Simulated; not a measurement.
## GeP3: zone-centre modes

All numbers below come from DFT PBE, scalar-relativistic, plane waves, PAW. Plane waves to 420 eV; Γ-centred k mesh 6×6×6; Fermi-Dirac smearing of 0.15 eV. No spin polarisation. Phonons by linear response, acoustic sum rule imposed.

Equilibrium structure at this level:
```yaml
crystal:
  lattice:
    - [3.55584, 2.05296, 3.34749]
    - [-3.55584, 2.05296, 3.34749]
    - [0.00000, -4.10593, 3.34749]
  atoms:
    - { symbol: Ge, position: [0.26174, 0.26174, 0.26174] }
    - { symbol: Ge, position: [0.73826, 0.73826, 0.73826] }
    - { symbol: P, position: [0.78740, 0.26363, 0.78740] }
    - { symbol: P, position: [0.78740, 0.78740, 0.26363] }
    - { symbol: P, position: [0.26363, 0.78740, 0.78740] }
    - { symbol: P, position: [0.21260, 0.73637, 0.21260] }
    - { symbol: P, position: [0.73637, 0.21260, 0.21260] }
    - { symbol: P, position: [0.21260, 0.21260, 0.73637] }
```

It was relaxed at this level from a cell as deposited in COD. In a metal, frequencies depend on the k mesh and the smearing, soft modes most.

**Question.** Is this structure stable against zone-centre distortions?

**Answer.** Yes, at Γ: no optical mode is imaginary. Strains and other wave vectors aren't tested by this run.

**Question.** List the optical modes at Γ (i marks imaginary ones).

**Answer.**
```csv
frequency (meV),degeneracy
12.6,2
13.2,1
17.8,1
18.1,1
18.6,2
20.5,2
29.8,2
31.8,2
37.8,1
40.7,1
45.0,1
47.7,2
48.8,2
50.0,1
```

Time and hardware: the PBE phonon run behind this took 5.4 min of wall time on one thread of Intel Xeon Platinum 8488C (Sapphire Rapids), with a peak memory of 2 GiB. Command: `dft run input.yaml --threads 1 --pin off --max-ram 2560MiB --backend cpu --events-out ev --progress --plain --runs-dir out`. The host was shared, so the time is rough. The program was a development build.
